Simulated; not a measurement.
# LiAlO₂: short molecular dynamics at 450 K

These are results of an electronic-structure code, DFT PBEsol, scalar-relativistic, plane waves, PAW, not measurements. Cutoff 420 eV, shifted (0.5, 0.5, 0.5 steps) 2×2×2 k-points, Fermi–Dirac smearing of 0.039 eV. The mesh is coarse. No spin polarisation.

16 atoms, starting at 1.01 times the perfect crystal's volume (space group R-3m, the cell as given, not relaxed at this level); Langevin thermostat at 450 K (friction 0.02 fs⁻¹), fixed cell; 95 steps of 1.5 fs. The run is short and not equilibrated.

First frame:

```xyz
16
Lattice="2.8025 4.8541 0.0000 -2.8025 4.8541 0.0000 0.0000 3.2361 4.7213" Properties=species:S:1:pos:R:3 pbc="T T T"
Li    0.0000    0.0000    0.0000
Li   -1.4013    2.4270    0.0000
Li    1.4013    2.4270    0.0000
Li    0.0000    4.8541    0.0000
Al    0.0000    6.4721    2.3607
Al    1.4013    4.0451    2.3607
Al   -1.4013    4.0451    2.3607
Al    0.0000    1.6180    2.3607
O     0.0000    9.7082    3.3796
O     1.4013    7.2811    3.3796
O    -1.4013    7.2811    3.3796
O     0.0000    4.8541    3.3796
O     0.0000    3.2361    1.3417
O    -1.4013    5.6631    1.3417
O     1.4013    5.6631    1.3417
O     0.0000    8.0902    1.3417
```

| Quantity | Value |
| --- | --- |
| Mean temperature over the second half | 438 K |
| Mean pressure over the second half (kinetic part included) | 2.8 GPa |
| Mean potential energy above the perfect crystal (as given, at volume ratio 1; besides heat the difference comes from the crystal's own forces of up to 0.18 eV/Å and pressure of 2.4 GPa; its own run had another smearing, without effect beside its gap) | 51 meV/atom |
| Mean-square drift of Al from first to last step (mean shift of all atoms removed) | 0.01 Å² |
| Mean-square drift of Li from first to last step (mean shift of all atoms removed) | 0.02 Å² |
| Mean-square drift of O from first to last step (mean shift of all atoms removed) | 0.01 Å² |

Pair distribution functions g(r), second half of the run, up to half the cell's height:

| r (Å) | Al-O | Li-O |
| --- | --- | --- |
| 1.65 | 0.0 | 0.0 |
| 1.75 | 0.4 | 0.0 |
| 1.85 | 9.1 | 0.6 |
| 1.95 | 9.1 | 3.7 |
| 2.05 | 2.3 | 5.7 |
| 2.15 | 0.0 | 4.5 |

Along the run (potential energy from its first value; pressure with the kinetic part):

```tsv
t (fs)	T (K)	ΔE_pot (meV/atom)	P (GPa)
0.0	422	0.0	1.2
4.5	400	6.6	1.3
9.0	292	22.6	1.8
13.5	211	39.7	2.8
18.0	139	50.0	3.5
22.5	169	49.4	3.7
27.0	307	40.3	3.3
31.5	360	37.2	3.1
36.0	333	40.8	2.8
40.5	280	44.8	2.6
45.0	366	43.6	2.6
49.5	304	42.3	2.5
54.0	361	38.5	2.1
58.5	420	36.4	1.9
63.0	359	42.2	1.7
67.5	308	47.8	1.6
72.0	384	48.5	1.6
76.5	444	50.8	2.1
81.0	480	52.9	2.7
85.5	423	52.7	3.3
90.0	422	49.8	3.6
94.5	442	48.5	3.7
99.0	415	52.0	3.9
103.5	414	55.4	4.2
108.0	463	54.2	4.1
112.5	565	54.2	4.2
117.0	369	60.0	4.1
121.5	386	58.2	3.4
126.0	458	50.5	2.1
130.5	534	48.7	0.9
135.0	392	50.1	0.2
139.5	415	47.7	0.4
```

Wall time of the runs with 16 atoms in the input: PBEsol single point, 1.8 s; PBEsol dynamics run, 77 s. They ran on 4 threads (processor not recorded). Launch command: `dft run input.yaml --threads 4 --pin off --max-ram 5120MiB --backend cpu --events-out ev --progress --plain --runs-dir out`. This isn't a like-for-like benchmark. The program was a development build.
